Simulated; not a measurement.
## AlGaAs2: a vibration from a frozen displacement

The calculation used an electronic-structure code, DFT r2SCAN, scalar-relativistic, plane waves, PAW. Cutoff 500 eV, Γ-centred 12×12×12 k-points, Gaussian smearing of 0.05 eV. No spin polarisation. Energies are free energies at this smearing, counted from the undisturbed cell; pressure is positive in compression.

Reference structure (as given, not relaxed at this level; it stands at 0.1 GPa, and it needn't be the usual structure):

```
Al Ga As
1.0
     2.00566    1.15797    6.54588
    -2.00566    1.15797    6.54588
     0.00000   -2.31594    6.54588
Al Ga As
1 1 2
Direct
  0.99976 0.99976 0.99976
  0.50013 0.50013 0.50013
  0.12484 0.12484 0.12484
  0.62527 0.62527 0.62527
```

Atom 1 (Al) is moved by x along the Cartesian unit vector (0.000, -0.944, -0.329); the cell and all other atoms stay fixed. The cell's volume is 91.22 Å³; the moved atoms weigh 26.982 u together and the others 219.566 u.

| x (Å) | ΔE (meV/cell) | total force on the moved atoms along the move (eV/Å) | pressure (GPa) |
| --- | --- | --- | --- |
| -0.3000 | 320.84 | 1.7758 | 0.9798 |
| -0.2250 | 196.31 | 1.5265 | 0.6404 |
| -0.1500 | 94.84 | 1.1584 | 0.3522 |
| -0.0750 | 25.87 | 0.6570 | 0.1497 |
| 0.0000 | 0.00 | 0.0065 | 0.0724 |
| 0.0750 | 29.11 | -0.8129 | 0.1655 |
| 0.1500 | 126.80 | -1.8270 | 0.4798 |
| 0.2250 | 308.89 | -3.0707 | 1.0727 |
| 0.2625 | 437.36 | -3.7934 | 1.4937 |
| 0.3000 | 594.35 | -4.5932 | 2.0099 |

What frequency belongs to this motion?

The force constant is k = −dF/dx = 9.800 eV/Å², from the parabola through x = -0.0750, 0 and 0.0750. In every cell the moved atoms swing against the rest, so the mass is μ = m₁m₂/(m₁ + m₂) = 24.029 u, and ν̃ = 521.5 cm⁻¹ × √(|k|/μ) = 333 cm⁻¹. The pattern needn't be a normal mode: ν̃² is then a weighted mean of the squared nonzero frequencies at the zone centre of this cell, taken without macroscopic field, so it lies between the lowest and the highest of them.

How far does the harmonic law reach?

At x = -0.300 Å, kx²/2 = 440.98 meV against the computed 320.84 meV (-27.2 %): the well softens in this direction at large amplitude.

The displacement runs along an Al–As bond, and positive x shortens it. This accounts for the lopsided well: at 0.3000 Å the energy reaches 594.35 meV on compression but only 320.84 meV on stretching, because overlap repulsion between the closed shells rises steeply while the bonding attraction fades more gently. The mean of the two sides stays close to the harmonic value, so the softening on the negative side is mainly the odd, cubic part of the potential and not a general weakening of the restoring force.

The pressure rises for either sign of x, which means that the restoring force stiffens as the cell shrinks, as is usual for bond-stretching optical modes in tetrahedral semiconductors. The 333 cm⁻¹ lies somewhat below the familiar transverse optical mode of AlAs, probably because moving Al alone mixes in lower-frequency motions involving Ga and As. The curve alone doesn't give the anharmonic shift of a real phonon, which also depends on coupling to other modes.

Time and hardware: 10 of the runs behind this (r2SCAN single point; inputs of 4 atoms) took 2 to 6.5 min of wall time each (median 2 min), on 1 to 2 threads of AMD EPYC (Zen 3) or Arm Neoverse V1. Launch command of the longest: `dft run input.yaml --threads 1 --pin off --max-ram 2560MiB --backend cpu --events-out ev --progress --plain --runs-dir out`. The hosts were shared with other jobs. The program was a development build.
